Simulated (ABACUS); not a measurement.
# SnS under changes of volume

One of the cells (24.192 Å³/atom); the others are scaled copies at fixed shape and fractional positions:

```
Sn S
1.0
    11.20000    0.00000    0.00000
     0.00000    3.98700    0.00000
     0.00000    0.00000    4.33400
Sn S
4 4
Direct
  0.88060 0.75000 0.88020
  0.61940 0.25000 0.38020
  0.38060 0.75000 0.61980
  0.11940 0.25000 0.11980
  0.14920 0.75000 0.52070
  0.35080 0.25000 0.02070
  0.64920 0.75000 0.97930
  0.85080 0.25000 0.47930
```

```yaml
Program: ABACUS 3.10.1
Functional: PBEsol
Potentials_or_basis: PseudoDojo NC SR 0.5 PBE standard
Cutoff: 993 eV
Density_cutoff: 3973 eV
Basis: plane waves
k_mesh: 2 × 6 × 5
Occupations: fermi-dirac, width 0.05 eV
Spin: no spin polarisation
```

| volume (Å³/atom) | energy over the lowest point (meV/atom) | pressure (GPa) | gap on the mesh (eV) | largest force (eV/Å) |
| --- | --- | --- | --- | --- |
| 22.740 | ? | ? | ? | ? |
| 23.224 | 4.99 | 2.2 | 0.71 | 0.384 |
| 23.708 | 0.51 | 0.8 | 0.74 | 0.234 |
| 24.192 | 0.00 | -0.5 | 0.78 | 0.096 |
| 24.675 | 3.06 | -1.6 | 0.82 | 0.037 |
| 25.159 | 9.32 | -2.6 | 0.86 | 0.160 |
| 25.643 | 18.47 | -3.5 | 0.89 | 0.276 |

Problem. What does the run at 22.740 Å³/atom give?

Solution. Energy over the lowest point 13.90 meV/atom; pressure 3.7 GPa; gap on the mesh 0.65 eV; largest force 0.543 eV/Å.

Worked out: A Birch-Murnaghan fit of order 3 (a polynomial in V^(-2/3)) to the other rows has its minimum at 24.01 Å³/atom with B0 = V·E''(V) = 61 GPa and B' = 4.3 at fixed shape and positions, which overstates the stiffness. It gives 13.90 meV/atom at 22.740 Å³/atom, against the run's 13.90, and -dE/dV = 3.7 GPa, against 3.7. A straight line through the other rows of the gap, of slope 1.87 eV per unit of ln V, extrapolates to 0.67 eV, against the run's 0.65.

Energies are extrapolated to zero smearing.

Caveats: there are fewer bands than atomic start orbitals, so a level may be missed at k points of high symmetry; the potentials were made for another functional, which shifts forces and pressure; spin-orbit coupling is left out, which moves the levels of the heavy elements; an odd mesh through Γ misses points on the zone boundary, where band edges often lie.

Cost: 7 timed runs behind this (PBEsol equation of state; inputs of 8 atoms) took 2.2 to 2.3 min of wall time each (median 2.2 min), on 4 MPI ranks of Intel Xeon Platinum 8259CL (Skylake/Cascade Lake). Launch command: `OMP_NUM_THREADS=1 mpirun -np 4 abacus > log`. The hosts were shared with other jobs, which can slow a run.
